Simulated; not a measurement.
**MoC as a strained film**

Method: DFT PBEsol, scalar-relativistic, plane waves, PAW. (420 eV cutoff, 18×18×14 k-mesh, Gaussian smearing of 0.10 eV, no spin polarisation)

The relaxed crystal:

```xyz
2
Lattice="2.8918 0.0000 0.0000 -1.4459 2.5044 0.0000 0.0000 0.0000 2.8050" Properties=species:S:1:pos:R:3 pbc="T T T"
Mo    0.0000    0.0000    0.0000
C     0.0000    1.6696    1.4025
```

The a-b plane is strained alike in both directions, as on a substrate, while c and the atoms relax within the symmetry that the strain leaves. Stress is positive in compression; energies are free energies at the smearing used, per atom. In a metal the modulus and the response of c depend on the k mesh and the smearing, and in simple metals such as Al they can be off by tens of per cent.

| strain (%) | c (Å) | σ in plane (GPa) | ΔE (meV/atom) |
| --- | --- | --- | --- |
| -4.5 | 2.8654 | 43.01 | 113.94 |
| -3.0 | 2.8431 | 27.11 | 48.94 |
| -1.5 | 2.8234 | 12.72 | 11.79 |
| +0.0 | 2.8050 | 0.00 | 0.00 |
| +1.5 | 2.7889 | -11.41 | 11.12 |
| +3.0 | 2.7741 | -21.39 | 42.99 |
| +4.5 | 2.7601 | -30.01 | 93.24 |

Task: Get the biaxial modulus twice, from the stresses and from the energies of the innermost pair.

Result: From stress: M = −Δσ/Δε = (12.72 − (-11.41)) / 0.030 = 804 GPa. Two in-plane directions each store σε/2, so the energy density is Mε²: M = (mean ΔE)/(V ε²) = 11.46 meV / (10.157 Å³ × 0.015²) × 0.16022 GPa Å³/meV = 803 GPa. The two agree.

Task: How well does Mε², with M from the stresses, predict the outermost points?

Result: 103.2 meV predicted against 113.9 computed at -4.5 %; 103.2 meV predicted against 93.2 computed at +4.5 %. Compression costs more than stretching, the usual sign of bonds that stiffen as they shorten.

Task: How does c respond, and up to what thickness can a film with 1 % or 2 % misfit stay coherent on a thick substrate?

Result: c answers with ε_c = −0.41 ε. In an isotropic solid that ratio is 2ν/(1 − ν), so ν = r/(2 + r) = 0.17. A film of thickness h stores Mε²h per area, 80.4 mJ/m² per nm at 1 %. The Matthews–Blakeslee balance for pure edge misfit dislocations, h = b/(8πf(1 + ν)) × (ln(h/b) + 1), with b taken as the in-plane vector a = 2.89 Å, solved by iteration, gives 3.4 nm at f = 1 % and 1.2 nm at 2 %. This is an isotropic estimate in which the moduli cancel; the real Burgers vector, glide system, anisotropy and slow kinetics can shift it by a factor of a few, mostly upward.

Wall times with 2 atoms in the input, where recorded: PBEsol single point, 6.6 s; PBEsol cell relaxation (6 runs), 54 to 76 s each. They ran on one thread (processor not recorded). Launch command: `dft run input.yaml --threads 1 --pin off --max-ram 1331MiB --backend cpu --events-out ev --progress --plain --runs-dir out`. This isn't a like-for-like benchmark. The program was a development build.
